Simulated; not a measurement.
## B2W: the effect of functional

Crystal: B2W.

```
W B
1.0
     2.95835    0.00000    0.00000
    -1.47918    2.56201    0.00000
     0.00000    0.00000    2.98774
W B
1 2
Cartesian
  0.0000 0.0000 0.0000
  1.4792 0.8540 1.4939
  0.0000 1.7080 1.4939
```

The cell isn't the ideal one: volume scaled by 0.94.

Alike in all runs:

* Program: an electronic-structure code
* Task: single point
* Potentials or basis: all-electron LAPW, scalar-relativistic
* Basis error allowed: 0.002 eV/atom
* k mesh: 10 × 10 × 9
* Occupations: fermi-dirac, width 0.05 eV
* Spin: no spin polarisation

One run gave: pressure 61.6 GPa. Which functional did it use?
A. PBEsol
B. LDA
C. r2SCAN

A.

| functional | cutoff | pressure (GPa) |
| --- | --- | --- |
| LDA | 301 eV (chosen from the basis error) | 53.2 |
| PBEsol | 298 eV (chosen from the basis error) | 61.6 |
| r2SCAN | 297 eV (chosen from the basis error) | 65.3 |

Timing: 3 timed runs behind this (inputs of 3 atoms) needed 19 to 21 s of wall time each, on 2 threads of Intel Xeon at 2.5 GHz (Skylake/Cascade Lake). The hosts were shared, and the program was a development build.
